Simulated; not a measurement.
## TiPd3 under changes of volume

One of the cells (13.936 Å³/atom); the others are scaled copies at fixed shape and fractional positions:

```xyz
4
Lattice="3.8200 0.0000 0.0000 0.0000 3.8200 0.0000 0.0000 0.0000 3.8200" Properties=species:S:1:pos:R:3 pbc="T T T"
Pd    1.9100    1.9100    0.0000
Pd    1.9100    0.0000    1.9100
Pd    0.0000    1.9100    1.9100
Ti    0.0000    0.0000    0.0000
```

```yaml
Program: an electronic-structure code
Functional: LDA
Potentials_or_basis: built-in PAW
Cutoff: "420 eV (not typed: the program's choice for these potentials)"
k_mesh: 7 × 7 × 7
Occupations: fermi-dirac, width 0.05 eV
Spin: no spin polarisation
```

```csv
volume (Å³/atom),energy over the lowest point (meV/atom),pressure (GPa)
13.100,?,?
13.378,26.00,13.1
13.657,8.34,7.4
13.936,0.01,2.3
14.214,0.00,-2.2
14.493,7.37,-6.2
14.772,21.29,-9.7
```

Problem. What does the run at 13.100 Å³/atom give?

Solution. Energy over the lowest point 54.19 meV/atom; pressure 19.5 GPa.

Worked out: A Birch-Murnaghan fit of order 3 (a polynomial in V^(-2/3)) to the other rows has its minimum at 14.07 Å³/atom with B0 = V·E''(V) = 227 GPa and B' = 5.0. It gives 54.08 meV/atom at 13.100 Å³/atom, against the run's 54.19, and -dE/dV = 19.4 GPa, against 19.5.

Energies are extrapolated to zero smearing.

Caveats: the PAW data sets come from PBE, with cores solved anew for the run's functional, which leaves a small shift of forces and pressure.

Run times: 7 timed runs behind this (LDA single point; inputs of 4 atoms) needed 1 to 1.8 s of wall time each (median 1.2 s), on 2 threads of AMD EPYC 7R13 (Zen 3). Launch command: `dft run input.yaml --threads 2 --pin off --max-ram 5632MiB --backend cpu --events-out ev --progress --plain --runs-dir out`. The hosts were shared, so the times are rough. The program was a development build.
